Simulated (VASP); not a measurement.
# GdO: elastic constants with PBE

GdO:

```
Gd O
1.0
     0.00000    2.70000    2.70000
     2.70000    0.00000    2.70000
     2.70000    2.70000    0.00000
Gd O
1 1
Cartesian
  0.0000 0.0000 0.0000
  4.0500 4.0500 4.0500
```

```
Program                   : VASP 6.6.1
Task                      : elastic constants
Functional                : PBE
Potentials or basis       : VASP PAW PBE potentials, release 64 (Gd, O)
Cutoff                    : 600 eV
k mesh                    : 7 × 7 × 7
Occupations               : gaussian, width 0.02 eV
Spin                      : collinear spin, ferromagnetic start
Starting moments          : [7.0, 0.0] μB
Ions in elastic constants : relaxed
Further INCAR settings    : ALGO = Normal; EDIFF = 1e-08; IBRION = 6; POTIM = 0.015; NSW = 1; ISIF = 3
```

```json
{
  "Relaxed volume": "19.55 Å³/atom",
  "Relaxed cell": "a = 3.809 Å, b = 3.809 Å, c = 3.809 Å, α = 60.00°, β = 60.00°, γ = 60.00°",
  "Space group after relaxing (to 0.05 Å)": "F-43m (No. 216)",
  "Net moment": "7.60 μB per cell",
  "Site moments": "Gd +6.88; O -0.02 μB",
  "Valence electrons inside the program's atomic spheres": "Gd 15.20; O 4.99",
  "Elastic constants C11, C12, C44": "136, 78, 45 GPa",
  "Voigt bulk modulus": "98 GPa",
  "Highest phonon frequency at Γ, LO-TO splitting left out": "215 cm⁻¹"
}
```

The path:
```
step  energy change (eV)  largest force (eV/Å)  pressure (GPa)  volume (Å³)
   1              0.0000                0.0000           -0.67        39.37
   2             -0.0003                0.0000            0.47        38.90
   3             -0.0006                0.0000           -0.02        39.08
   4             -0.0006                0.0000            0.02        39.08
   5             -0.0006                0.0000           -0.01        39.09
```

Final structure:
```
CELL_PARAMETERS angstrom
0.00000 2.69369 2.69369
2.69369 0.00000 2.69369
2.69369 2.69369 0.00000
ATOMIC_POSITIONS crystal
Gd 0.00000 0.00000 0.00000
O 0.75000 0.75000 0.75000
```

Phonon frequencies in cm⁻¹ (negative: imaginary):
```
              q point        frequencies
(0.000, 0.000, 0.000)  0 0 0 215 215 215
```

Elastic tensor in Voigt notation (GPa, in the Cartesian axes of the cell as first typed):
```
136  78  78   0   0   0
 78 136  78   0   0   0
 78  78 136   0   0   0
  0   0   0  45   0   0
  0   0   0   0  45   0
  0   0   0   0   0  45
```

Clamped-ion elastic tensor (GPa):
```
136  78  78   0   0   0
 78 136  78   0   0   0
 78  78 136   0   0   0
  0   0   0  60   0   0
  0   0   0   0  60   0
  0   0   0   0   0  60
```

Wall time 71 min on 1 thread of Intel(R) Xeon(R) Platinum 8375C CPU @ 2.90GHz (Ice Lake), on a shared host, peak memory 0.43 GiB.

Caveat: a cell with one magnetic atom can't hold antiferromagnetic order, which such compounds often take; without U or exact exchange the f levels are misplaced, which can close gaps and shift moments and volumes. The state reached can hang on the start; a lower one may exist.
